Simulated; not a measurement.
# MgO2 (R-3m): further runs

One crystal, MgO2, is run at these levels: PBEsol; tasks: single point, equation of state.

Program: an electronic-structure code. These are calculated values, not measurements. Logs are shortened: lines on timing, memory, paths and dates and some standing lists are left out, and cuts for length are marked.

### Step 1. Starting point

It takes space group R-3m (No. 166, trigonal). Conventional cell: a = 3.210 Å, b = 3.210 Å, c = 10.482 Å, α = 90.00°, β = 90.00°, γ = 120.00°. Mg (site symmetry -3m) is surrounded by 6 O at 2.11 Å. Around O (site symmetry 3m) lie 1 O at 1.49 Å.

The cell comes from a database or a generator and needn't be the stable form of this composition.

### Step 2. Single point, PBEsol, 9.77 Å³/atom (volume scaled by 0.94)

The input, input.yaml:

```yaml
crystal:
  lattice:
    - [1.5720015991, 0.9075955464, 3.42265317]
    - [-1.5720015991, 0.9075955464, 3.42265317]
    - [0.0, -1.8151910928, 3.42265317]
  atoms:
    - { symbol: Mg, position: [0.0, 0.0, 0.0] }
    - { symbol: O, position: [0.571214, 0.571214, 0.571214] }
    - { symbol: O, position: [0.428786, 0.428786, 0.428786] }
kpoints:
  mp_grid: { grid: [10, 10, 10] }
scf:
  occupations: { method: fermi_dirac, width: 0.05 }
hamiltonian:
  xc: pbesol
  pseudopotentials: { kind: all_electron, lapw: { basis_error: 0.002 } }
output:
  forces: true
  stress: true
  eigenvalues: true
```

Potentials or basis: all-electron LAPW, scalar-relativistic.

On the command line:

```sh
$ dft run input.yaml --threads 2 --pin off --max-ram 6144MiB --backend cpu --events-out ev --progress --plain --runs-dir out
```

The log of the run:

```text
Warning: RAYON_NUM_THREADS=2 ignored (pool sized by the plan → 2); use --threads N
LAPW: plane waves up to 12.278 Å⁻¹, error target 2.0e-3 eV per atom; small_component_spin mean_spin; O in spheres of 0.731 Å, 8 of its electrons in bands, Dirac shells []; Mg in spheres of 0.792 Å, 10 of its electrons in bands, Dirac shells [] (how accurate: hamiltonian.pseudopotentials.lapw.basis_error, Limitations)
Engine: dft, aarch64-unknown-linux-gnu
Pseudopotentials: kind: all_electron
Pseudopotential: Mg, LAPW, valence charge 10, lapw/all_electron/scalar/gaussian/Mg, Koelling and Harmon's equation, gaussian nucleus
Pseudopotential: O, LAPW, valence charge 8, lapw/all_electron/scalar/gaussian/O, Koelling and Harmon's equation, gaussian nucleus
Functional definition: PBEsol
  exchange = pbesol_x
  correlation = pbesol_c
Crystal: 3 atoms, lattice volume = 29.299 Å³
Basis set: ecut = 574.341167065873 eV, 937 PW (Γ), FFT grids on a1−a3, a2−a3, a3, exchange–correlation at level 2
Bands: 17, of which v1, the nominal top of the filled ones, is band 13 counted from 1 (12 counted from 0)
Symmetry: 12 space group operations
Space group: R-3m (ITA 166), of the structure as read, at distance tolerance 3.1e-5 Å
k-points: 116 of 1000
Non-local potential: Mg, projectors of the file, none
Non-local potential: O, projectors of the file, none
Initial density: superposition of atomic densities (chi_scale 0.1, normalization cell, long waves kept (reshape's long-wave potential 0.01 eV rms))
Initial wavefunctions: plane waves of lowest kinetic energy (no species holds an atomic orbital)
Functional: x = pbesol(κ = 0.804, μ = 0.12345679012345678), c = pbesol(β = 0.046)
iter 1 solved again at ethr=1.10e-2 eV; its pass at ethr=1.00e-1 eV (dr2=2.85e0 eV) is discarded
SCF iter   1: F=—  HF=-9524.515526 eV  |F-HF|=—  |Δ(HF+E_count)|=         —  Δρ=1.14e-1  dr2=2.85e0  ethr=1.10e-2  ⟨swp⟩=2.0  Hψ=13540  notcnv=0
preconditioner: auto → none  [insulator: Δε(μ)=3.601 eV  Ē_g=17.591 eV  σ=0.050 eV  W_gap=1.00  n_scr=14 (ndim 8)  ℏωp=25.7 eV  f_vac=0.000  D(μ)=0.00/eV (n_scr^D=0)  ε∞_Penn≈3.1]
iter 2 solved again at ethr=6.64e-4 eV; its pass at ethr=1.10e-2 eV (dr2=1.73e-1 eV) is discarded
SCF iter   2: F=—  HF=-9523.243502 eV  |F-HF|=—  |Δ(HF+E_count)|=    1.27e0  Δρ=3.43e-2  dr2=1.73e-1  ethr=6.64e-4  ⟨swp⟩=2.0  Hψ=10469  notcnv=0
SCF iter   3: F=—  HF=-9523.157073 eV  |F-HF|=—  |Δ(HF+E_count)|=         —  Δρ=1.62e-2  dr2=5.00e-2  ethr=6.64e-4  ⟨swp⟩=3.0  Hψ=6422  notcnv=0
the basis was enlarged: its passes take 3.4 MiB over the memory plan, 2 of 2 planned eigensolver slots
SCF iter   4: F=—  HF=-9523.147969 eV  |F-HF|=—  |Δ(HF+E_count)|=   9.10e-3  Δρ=2.50e-3  dr2=8.89e-4  ethr=1.92e-4  ⟨swp⟩=3.0  Hψ=5912  notcnv=0
SCF iter   5: F=—  HF=-9523.148319 eV  |F-HF|=—  |Δ(HF+E_count)|=   3.50e-4  Δρ=4.80e-4  dr2=3.17e-5  ethr=3.42e-6  ⟨swp⟩=2.9  Hψ=5218  notcnv=0
SCF iter   6: F=—  HF=-9523.148346 eV  |F-HF|=—  |Δ(HF+E_count)|=   2.77e-5  Δρ=2.57e-5  dr2=1.09e-7  ethr=1.22e-7  ⟨swp⟩=3.0  Hψ=5581  notcnv=0
SCF iter   7: F=-9523.148346 eV  HF=-9523.148346 eV  |F-HF|=5.40e-9  |Δ(HF+E_count)|=   3.77e-8  Δρ=3.37e-6  dr2=2.40e-9  ethr=4.21e-10  ⟨swp⟩=3.0  Hψ=5616  notcnv=0
SCF 1 converged in 7 iterations: F = -9523.148346 eV  dr2 = 2.40e-9
SCF converged after 7 iterations
Free energy (F): -9523.148346 eV
Harris-Foulkes:  -9523.148346 eV  (|F-HF|=5.40e-9)
Internal energy: -9523.148346 eV  (E = F + TS)
E sigma→0 (E₀):  -9523.148346 eV
Fermi energy:    8.326957 eV
--- Per-component energies (eV) ---
  E_band       = -2332.550492
  E_kinetic    = 9522.310391
  E_xc         = -888.420459
  E_electrostatic = -18157.038278  (all electrons and nuclei)
  E_smearing   = -0.000000  (= −TS)
  E_closure    = 0.000000  (closes the sum)
  E_atoms      = -9505.970356  (free atoms, spherical and without spin; not in F)
  Σ components = -9523.148346   (vs F -9523.148346, Δ=0.00e0)
  Basis errors (estimates in eV, not in F): energy 1.2e-3 per atom: plane waves 1.1e-3 (6.9e-4 summed), levels above the bands 8.4e-104, relativity 4.0e-7, radial functions 6.6e-5, core shells 8.8e-8; eigenvalues (radial functions only) 1.1e-4; not estimated: angular momenta, meshes, grids; target (lapw.basis_error) 2.0e-3; muffin-tin radii O 0.731 Å, Mg 0.792 Å
--- Forces (eV/Å), atoms counted from 1 ---
  atom   1  Mg     0.00000000     0.00000000     0.00000000
  atom   2  O      0.00000000     0.00000000    -0.00124720
  atom   3  O      0.00000000    -0.00000000     0.00124720
  max |Σ_I F_I| component: 4.63e-18 eV/Å
--- Stress (GPa, compression-positive) ---
        2.970393       0.000000       0.000000
        0.000000       2.970393       0.000000
        0.000000       0.000000       5.069338
  P = ⅓ Tr σ = 3.6700 GPa (36.700 kbar)
--- Band table (eV; the first three rows and the last of 116) ---
  k-point 0: bands = ["-497.2991", "-497.2990", "-66.0465", "-33.0176", "-32.9863", "-32.9863", "-14.8728", "-7.5313", "-1.2029", "3.3722", "3.3722", "6.0478", "6.0478", "11.6463", "12.0769", "19.4630", "21.2670"]
  k-point 1: bands = ["-497.2991", "-497.2990", "-66.0462", "-33.0170", "-32.9907", "-32.9872", "-14.8206", "-7.5670", "-1.1223", "3.0707", "3.3337", "5.9725", "6.0020", "11.8532", "12.2744", "19.4815", "20.8942"]
  k-point 2: bands = ["-497.2991", "-497.2990", "-66.0454", "-33.0156", "-33.0021", "-32.9895", "-14.6807", "-7.6600", "-0.9090", "2.3476", "3.2352", "5.8234", "5.8841", "11.8903", "13.1846", "19.2982", "19.7625"]
  k-point 115: bands = ["-497.2991", "-497.2990", "-66.0464", "-33.0235", "-32.9864", "-32.9864", "-14.3214", "-9.4137", "1.8005", "2.8011", "2.8011", "6.9518", "6.9518", "9.5756", "11.8264", "16.8503", "21.3855"]
```

Run time: 20 s. Hardware: 2 threads of Arm Neoverse V1, shared host; peak memory 0.56 GiB.

Results:

- Free energy: -9523.1483 eV
- Pressure: 3.7 GPa
- Band gap on the k mesh: 2.62 eV, direct

### Step 3. Single point, PBEsol, 9.97 Å³/atom (volume scaled by 0.96)

input.yaml: that of step 2 with these lines changed.

```diff
@@ -2,5 +2,5 @@
   lattice:
-    - [1.5720015991, 0.9075955464, 3.42265317]
-    - [-1.5720015991, 0.9075955464, 3.42265317]
-    - [0.0, -1.8151910928, 3.42265317]
+    - [1.5830723976, 0.9139872749, 3.4467571555]
+    - [-1.5830723976, 0.9139872749, 3.4467571555]
+    - [0.0, -1.8279745499, 3.4467571555]
   atoms:
```

Potentials or basis: all-electron LAPW, scalar-relativistic.

On the command line:

```sh
$ dft run input.yaml --threads 2 --pin off --max-ram 6144MiB --backend cpu --events-out ev --progress --plain --runs-dir out
```

It took 20 s on 2 threads of Arm Neoverse V1, shared host; peak memory 0.56 GiB.

Results (log left out):

```yaml
Free_energy: -9523.1564 eV
Pressure: 0.5 GPa
Largest_force: 0.108 eV/Å
Band_gap_on_the_k_mesh: 2.49 eV, direct
```

### Step 4. Single point, PBEsol, 10.18 Å³/atom (volume scaled by 0.98)

input.yaml: that of step 3 with these lines changed.

```diff
@@ -2,5 +2,5 @@
   lattice:
-    - [1.5830723976, 0.9139872749, 3.4467571555]
-    - [-1.5830723976, 0.9139872749, 3.4467571555]
-    - [0.0, -1.8279745499, 3.4467571555]
+    - [1.5939904833, 0.9202908347, 3.4705286457]
+    - [-1.5939904833, 0.9202908347, 3.4705286457]
+    - [0.0, -1.8405816693, 3.4705286457]
   atoms:
```

On the command line:

```sh
$ dft run input.yaml --threads 2 --pin off --max-ram 6144MiB --backend cpu --events-out ev --progress --plain --runs-dir out
```

It took 20 s on 2 threads of Arm Neoverse V1, shared host; peak memory 0.56 GiB.

The run converged. Its results:

* Free energy: -9523.1530 eV
* Pressure: -2.3 GPa
* Largest force: 0.208 eV/Å
* Band gap on the k mesh: 2.36 eV, direct

### Step 5. Single point, PBEsol, 10.39 Å³/atom

input.yaml: that of step 4 with these lines changed.

```diff
@@ -2,5 +2,5 @@
   lattice:
-    - [1.5939904833, 0.9202908347, 3.4705286457]
-    - [-1.5939904833, 0.9202908347, 3.4705286457]
-    - [0.0, -1.8405816693, 3.4705286457]
+    - [1.604761016, 0.9265092046, 3.4939788749]
+    - [-1.604761016, 0.9265092046, 3.4939788749]
+    - [0.0, -1.8530184092, 3.4939788749]
   atoms:
```

On the command line:

```sh
$ dft run input.yaml --threads 2 --pin off --max-ram 6144MiB --backend cpu --events-out ev --progress --plain --runs-dir out
```

Wall time 20 s (2 threads of Arm Neoverse V1, shared host); peak memory 0.56 GiB.

The run converged. Its results:

```yaml
Free_energy: -9523.1392 eV
Pressure: -4.8 GPa
Largest_force: 0.300 eV/Å
Band_gap_on_the_k_mesh: 2.24 eV, direct
```

### Step 6. Single point, PBEsol, 10.60 Å³/atom (volume scaled by 1.02)

input.yaml: that of step 5 with these lines changed.

```diff
@@ -2,5 +2,5 @@
   lattice:
-    - [1.604761016, 0.9265092046, 3.4939788749]
-    - [-1.604761016, 0.9265092046, 3.4939788749]
-    - [0.0, -1.8530184092, 3.4939788749]
+    - [1.6153888821, 0.932645206, 3.5171184822]
+    - [-1.6153888821, 0.932645206, 3.5171184822]
+    - [0.0, -1.8652904119, 3.5171184822]
   atoms:
```

Potentials or basis: all-electron LAPW, scalar-relativistic.

On the command line:

```sh
$ dft run input.yaml --threads 2 --pin off --max-ram 6144MiB --backend cpu --events-out ev --progress --plain --runs-dir out
```

Wall time 20 s (2 threads of Arm Neoverse V1, shared host); peak memory 0.56 GiB.

It converged, with:

```yaml
Free_energy: -9523.1160 eV
Pressure: -7.1 GPa
Largest_force: 0.386 eV/Å
Band_gap_on_the_k_mesh: 2.12 eV, direct
```

### Step 7. Single point, PBEsol, 10.81 Å³/atom (volume scaled by 1.04)

input.yaml: that of step 6 with these lines changed.

```diff
@@ -2,5 +2,5 @@
   lattice:
-    - [1.6153888821, 0.932645206, 3.5171184822]
-    - [-1.6153888821, 0.932645206, 3.5171184822]
-    - [0.0, -1.8652904119, 3.5171184822]
+    - [1.6258787142, 0.9387015134, 3.5399575539]
+    - [-1.6258787142, 0.9387015134, 3.5399575539]
+    - [0.0, -1.8774030267, 3.5399575539]
   atoms:
```

On the command line:

```sh
$ dft run input.yaml --threads 2 --pin off --max-ram 6144MiB --backend cpu --events-out ev --progress --plain --runs-dir out
```

Run time: 19 s. Hardware: 2 threads of Arm Neoverse V1, shared host; peak memory 0.56 GiB.

Results (log left out):

- Free energy: -9523.0845 eV
- Pressure: -9.1 GPa
- Largest force: 0.467 eV/Å
- Band gap on the k mesh: 2.01 eV, direct

### Step 8. Single point, PBEsol, 11.01 Å³/atom (volume scaled by 1.06)

input.yaml: that of step 7 with these lines changed.

```diff
@@ -2,5 +2,5 @@
   lattice:
-    - [1.6258787142, 0.9387015134, 3.5399575539]
-    - [-1.6258787142, 0.9387015134, 3.5399575539]
-    - [0.0, -1.8774030267, 3.5399575539]
+    - [1.6362349088, 0.9446806651, 3.5625056621]
+    - [-1.6362349088, 0.9446806651, 3.5625056621]
+    - [0.0, -1.8893613302, 3.5625056621]
   atoms:
```

On the command line:

```sh
$ dft run input.yaml --threads 2 --pin off --max-ram 6144MiB --backend cpu --events-out ev --progress --plain --runs-dir out
```

Wall time 20 s (2 threads of Arm Neoverse V1, shared host); peak memory 0.56 GiB.

It converged, with:

- Free energy: -9523.0454 eV
- Pressure: -10.9 GPa
- Largest force: 0.542 eV/Å
- Band gap on the k mesh: 1.90 eV, direct

### Step 9. Equation of state, PBEsol

Potentials or basis: all-electron LAPW, scalar-relativistic.

No new run: the results of the series are fitted here.

What came out:

| Quantity | Value |
| --- | --- |
| Equilibrium volume | 10.01 Å³/atom |
| Bulk modulus at fixed shape and positions | 140 GPa |
| Pressure derivative of the bulk modulus | 4.2 |

Energy against volume, from the lowest point:
| volume (Å³/atom) | energy (meV/atom) |
| --- | --- |
| 9.766 | 2.70 |
| 9.974 | 0.00 |
| 10.182 | 1.15 |
| 10.390 | 5.76 |
| 10.598 | 13.48 |
| 10.805 | 23.99 |
| 11.013 | 37.00 |

Caveat: the cell was scaled at fixed shape and fractional positions, which overstates the stiffness of a crystal with free parameters, most of all of layers and chains.
